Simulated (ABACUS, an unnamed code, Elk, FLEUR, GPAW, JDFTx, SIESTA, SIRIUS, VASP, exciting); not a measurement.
## Ge: programs and potentials compared

```xyz
2
Lattice="0.0000 2.8289 2.8289 2.8289 0.0000 2.8289 2.8289 2.8289 0.0000" Properties=species:S:1:pos:R:3 pbc="T T T"
Ge    4.2434    4.2434    4.2434
Ge    2.8289    2.8289    2.8289
```

Alike in all runs: task equation of state; functional PBEsol; k mesh 8 × 8 × 8; occupations fermi-dirac, width 0.05 eV; no spin polarisation; no spin-orbit coupling.

| program and potentials | plane-wave cutoff (eV) | notes | equilibrium volume (Å³/atom) | bulk modulus (GPa) |
| --- | --- | --- | --- | --- |
| Elk, all-electron APW+lo, large basis | - | - | 22.86 | 66.3 |
| SIRIUS, all-electron FP-LAPW, apw+lo standard | - | - | 22.85 | 68.1 |
| ABACUS, PseudoDojo NC SR 0.4.1 PBEsol standard, plane waves | 1075 | - | 22.86 | 66.1 |
| exciting, all-electron LAPW+lo, shipped species files, valence relativity iora* | - | - | 22.85 | 65.8 |
| JDFTx, PseudoDojo-SR-PBEsol-0.4.1-standard with smoothed tails | 1061 | - | 22.86 | 66.1 |
| VASP, PBE PAW files Ge_d, 520 eV | 520 | potentials made for PBE | 22.84 | 66.2 |
| unnamed code, all-electron LAPW, scalar-relativistic | - | - | 22.85 | 66.1 |
| SIRIUS, PseudoDojo 0.4.1 PBEsol standard (scalar relativistic) | 1078 | - | 22.86 | 66.1 |
| SIESTA, files PseudoDojo sr-pbesol-0.4.1-standard, DZP (energy shift 0.003 Ry; two zetas on semicore shells) | - | atomic basis | 23.19 | 67.2 |
| GPAW, PAW data sets generated for this functional | 600 | - | 22.96 | 67.2 |
| FLEUR, all-electron, FLAPW | - | - | 22.85 | 66.5 |

The equilibrium volume spans 22.84 (VASP, PBE PAW files Ge_d, 520 eV) to 23.19 Å³/atom (SIESTA, files PseudoDojo sr-pbesol-0.4.1-standard, DZP (energy shift 0.003 Ry; two zetas on semicore shells)), with all-electron results at 22.85 to 22.86. The bulk modulus spans 65.8 (exciting, all-electron LAPW+lo, shipped species files, valence relativity iora*) to 68.1 GPa (SIRIUS, all-electron FP-LAPW, apw+lo standard), with all-electron results at 65.8 to 68.1. Rows in atomic bases carry the error of their basis and grid, which can be large.

Differences between rows come from potentials, basis sets and numerical settings, since the functional is the same but for its coding. Runs on potential files found faulty are left out.

Wall-clock times with 2 atoms in the input: PBEsol equation of state in the unnamed code, 78 s on one thread. The hosts were shared, so the times are rough. The unnamed code was a development build.
